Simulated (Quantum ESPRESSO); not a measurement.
Crystal: HgPd (Potarite).

```
Hg Pd
1.0
     3.02600    0.00000    0.00000
     0.00000    3.02600    0.00000
     0.00000    0.00000    3.70200
Hg Pd
1 1
Direct
  0.00000 0.00000 0.00000
  0.50000 0.50000 0.50000
```

```yaml
Program: Quantum ESPRESSO 7.5
Task: single point
Functional: PBE
Potentials_or_basis: SSSP 1.3 efficiency PBE
Cutoff: 816 eV
Density_cutoff: 3265 eV
k_mesh: 9 × 9 × 7
Occupations: fermi-dirac, width 0.05 eV
Spin: no spin polarisation
```

On this cell: pressure 7.7 GPa; largest force under 0.003 eV/Å; band gap on the k mesh none (metal or under the smearing width).

The same run follows on a disturbed copy (atoms moved at random, drawn with an rms of 0.05 Å):

```
Hg Pd
1.0
     3.02600    0.00000    0.00000
     0.00000    3.02600    0.00000
     0.00000    0.00000    3.70200
Hg Pd
1 1
Direct
  0.00940 0.99761 0.00729
  0.51049 0.50795 0.49088
```

Task: What does the disturbed cell give?

Result: The energy (extrapolated to zero smearing) moves by +8.3 meV/atom; pressure 8.0 GPa; largest force 0.498 eV/Å; band gap on the k mesh none (metal or under the smearing width).

Forces in eV/Å, atoms in the order of the input:
```
Hg   0.015  0.144 -0.476
Pd  -0.015 -0.144  0.476
```

Stress tensor (GPa, compression positive):
```
 7.75  0.01 -0.03
 0.01  7.70 -0.24
-0.03 -0.24  8.64
```

Cost: of two timed runs behind this (PBE single point; inputs of 2 atoms), the shorter took 44 s of wall time and the longer 3.2 min, on one thread of Arm Neoverse V1. Launch command: `OMP_NUM_THREADS=1 pw.x -in pw.in > pw.out`. The hosts were shared, so the times are rough.
